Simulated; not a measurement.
**SrGa2H2: the relaxed cell by functional**

The starting cell is an entry of the Crystallography Open Database (2006):

```xyz
5
Lattice="4.3932 0.0000 0.0000 -2.1966 3.8046 0.0000 0.0000 0.0000 4.6990" Properties=species:S:1:pos:R:3 pbc="T T T"
Sr    0.0000    0.0000    0.0000
Ga    0.0000    2.5364    2.1879
Ga    2.1966    1.2682    2.5111
H     0.0000    2.5364    0.5014
H     2.1966    1.2682    4.1976
```

Atoms and cell were relaxed at zero pressure with plane-wave PAW DFT (one set of PAW datasets, made under PBE, for all functionals; 420 eV; 8×8×7 Γ-centred mesh, fermi-dirac occupations of width 0.100 eV; no spin polarisation, no spin-orbit coupling, no dispersion correction), keeping the symmetry (P-3m1, No. 164).

Problem. Which functional gives the smallest cell, and how wide is the spread?

Solution. The relaxed conventional cells:

```json
{"functional": "LDA", "a (Å)": "4.298", "c (Å)": "4.505", "volume (Å³/atom)": "14.41", "formation energy (eV/atom)": "-0.554"}
{"functional": "PBEsol", "a (Å)": "4.351", "c (Å)": "4.577", "volume (Å³/atom)": "15.01", "formation energy (eV/atom)": "-0.474"}
{"functional": "PBE", "a (Å)": "4.418", "c (Å)": "4.722", "volume (Å³/atom)": "15.96", "formation energy (eV/atom)": "-0.414"}
{"functional": "the entry", "a (Å)": "4.393", "c (Å)": "4.699", "volume (Å³/atom)": "15.71", "formation energy (eV/atom)": "–"}
```

LDA gives the smallest volume and PBE the largest, 10.8 % more, the usual order, since LDA overbinds and PBE's gradient terms loosen the lattice. Against the entry's volume: LDA -8.3 %, PBEsol -4.5 %, PBE +1.6 %; PBE comes nearest. The formation energies span 0.14 eV an atom, lowest under LDA.

Caveats: each relaxation keeps the start's symmetry, so a distorted cell may lie lower; computed cells are at 0 K with fixed nuclei, while the entry holds thermal expansion, often some tenths of a per cent in volume and more in soft crystals; the relaxed cell lies far from the entry, by an error of the functional or of the entry; zero-point motion swells measured cells of hydrides; formation energies are at zero smearing against the elements' usual phases under the same functional, gases as free molecules, uncorrected.

Time and hardware: 4 timed runs behind this (inputs of 5 atoms) needed 5 to 17 s of wall time each, on 2 threads of AMD EPYC 9R45 (Zen 5). Launch command: `dft run input.yaml --threads 2 --pin off --max-ram 5632MiB --backend cpu --events-out ev --progress --plain --runs-dir out`. The hosts were shared, and the program was a development build.
